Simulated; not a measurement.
Take a crystal in which Na has been replaced by Li on all its sites, with the cell rescaled by a rough guess (in some cases also distorted within its space group) and nothing relaxed:

```
Li Al
1.0
    -2.17022    2.17022    3.94836
     2.17022   -2.17022    3.94836
     2.17022    2.17022   -3.94836
Li Al
1 3
Direct
  0.00000 0.00000 0.00000
  0.75000 0.25000 0.50000
  0.25000 0.75000 0.50000
  0.50000 0.50000 0.00000
```

Computed with DFT PBEsol, scalar-relativistic, plane waves, PAW.

Cutoff 420 eV; k points 14×14×14 on the computed 4-atom cell (Γ-centred); Gaussian smearing, width 0.10 eV; no spin polarisation.

(1) What pressure does the cell carry?

(2) Is it a metal on this mesh?

(3) What is its energy against the elements in their standard states?

## Answers

(1) The pressure is -6.8 GPa (positive in compression), so the cell would contract.

(2) Yes, a band crosses the Fermi level.

(3) +0.006 eV/atom at this unrelaxed geometry, with the elements in the same functional.

Time and hardware: 3 timed runs behind this took 0.42 to 44 s of wall time each, on 1 to 4 threads (processor not recorded). Among them: PBEsol single point, 44 s on one thread. The program was a development build.
